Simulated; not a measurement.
**PbSe: Fermi surface or band edges**

Is PbSe a metal, and what do its states look like over the zone? Levels and slopes are computed on a dense mesh; the geometry is as given.

Program: an electronic-structure code. Level of theory: DFT PBE, scalar-relativistic, plane waves, PAW; levels and slopes on a dense k mesh at the converged density. These are calculated values, not measurements.

## (1) The structure to begin with

Symmetry: Fm-3m, No. 225, cubic system. The conventional cell has a = 6.121 Å, b = 6.121 Å, c = 6.121 Å, α = 90.00°, β = 90.00°, γ = 90.00°. Pb (site symmetry m-3m) has 6 Se at 3.06 Å as nearest neighbours. Around Se (site symmetry m-3m) lie 6 Pb at 3.06 Å.

Coordinates:

```
Pb Se
1.0
     0.00000    3.06065    3.06065
     3.06065    0.00000    3.06065
     3.06065    3.06065    0.00000
Pb Se
1 1
Direct
  0.00000 0.00000 0.00000
  0.50000 0.50000 0.50000
```

The structure comes from the Crystallography Open Database and is not relaxed.

## (2) The run

Contents of input.yaml:

```yaml
crystal:
  lattice:
    - [0.0, 3.06065, 3.06065]
    - [3.06065, 0.0, 3.06065]
    - [3.06065, 3.06065, 0.0]
  atoms:
    - { symbol: Pb, position: [0.0, 0.0, 0.0] }
    - { symbol: Se, position: [0.5, 0.5, 0.5] }
basis:
  ecutwfc: 420
kpoints:
  mp_grid: { grid: [12, 12, 12] }
hamiltonian:
  xc: pbe
scf:
  occupations: { method: gaussian, width: 0.05 }
output:
  forces: true
  eigenvalues: true
  eigenstates:
    nscf_kmesh: { grid: [34, 34, 34] }
    top_band: c6
    de_dk: true
    localisation: true
  stress: true
checkpoint:
  write: ck
  compress: false
  write_wavefunctions: false
  write_every: 100000
```

Launch:

```bash
dft run input.yaml --threads 1 --pin off --max-ram 3072MiB --backend cpu --events-out ev --progress --plain --runs-dir out
```

Q: Predict the outcome of this session. Wanted: gap; valence top; conduction bottom.

As calculated:

| quantity | value |
| --- | --- |
| gap | 0.29 eV, direct |
| valence top | four equivalent maxima at L, principal masses 0.10, 0.10 and 0.12 mₑ |
| conduction bottom | four equivalent minima at L, principal masses 0.11, 0.12 and 0.12 mₑ |

**Reading.** The gap is direct, 0.29 eV at this level of theory, which underestimates gaps. Against the measured gap of PbSe, 0.15 eV (direct; 4.2 K; a printed reference work, monograph), the calculated 0.29 eV is off by +0.14 eV. 2 values of this kind are on record (0.15 to 0.28 eV); this one was drawn at random. Spin-orbit coupling is missing too. Spin-orbit coupling is left out; with Pb it can split, shift or remove band edges. Spin-orbit coupling is left out for Pb.

**Sources of the measured values.**

From a printed reference work, monograph, for a bulk crystal of PbSe at 4.2 K: band gap 0.15 eV (direct).

The run behind this (2 atoms in its input) needed 53 s of wall time on one thread of Intel Xeon Platinum 8259CL (Skylake/Cascade Lake), with a peak memory of 0.88 GiB. The host was shared with other jobs. The program was a development build.
